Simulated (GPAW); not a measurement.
The system is NbRu.

```xyz
2
Lattice="3.1840 0.0000 0.0000 0.0000 3.1840 0.0000 0.0000 0.0000 3.1840" Properties=species:S:1:pos:R:3 pbc="T T T"
Ru    1.5920    1.5920    1.5920
Nb    0.0000    0.0000    0.0000
```

Base run:

- Program: GPAW 26.7.0
- Functional: revPBE
- Dispersion: D3(BJ)
- Potentials or basis: the program's PAW data sets (release 1.2.1) made for this functional
- Cutoff: 600 eV
- Basis: pw
- k mesh: 8 × 8 × 8
- Occupations: methfessel-paxton, width 0.2 eV
- Spin: no spin polarisation
- Hubbard terms: Nb d U = 6 eV, Ru d U = 3 eV

Its results: band gap on the k mesh none (metal or under the smearing width); pressure -6.3 GPa.

**Question.** The run is repeated on the same cell with these changes: occupations from methfessel-paxton, width 0.2 eV to methfessel-paxton, width 0.1 eV; hubbard terms from Nb d U = 6 eV, Ru d U = 3 eV to Nb d U = 2 eV, Ru d U = 5.3 eV. What comes out?

**Answer.** Band gap on the k mesh none (metal or under the smearing width); pressure -11.2 GPa.

Caveats: this smearing can pin the Fermi level at a band edge; U without spin polarisation on a metal has little footing; pairwise dispersion overbinds metals, which lowers pressure and volume; the U is typed as a test and isn't derived for this compound.

Timing: of two timed runs behind this (inputs of 2 atoms), the shorter took 28 s of wall time and the longer 61 s, on one thread of Arm Neoverse V1. The hosts were shared with other jobs.
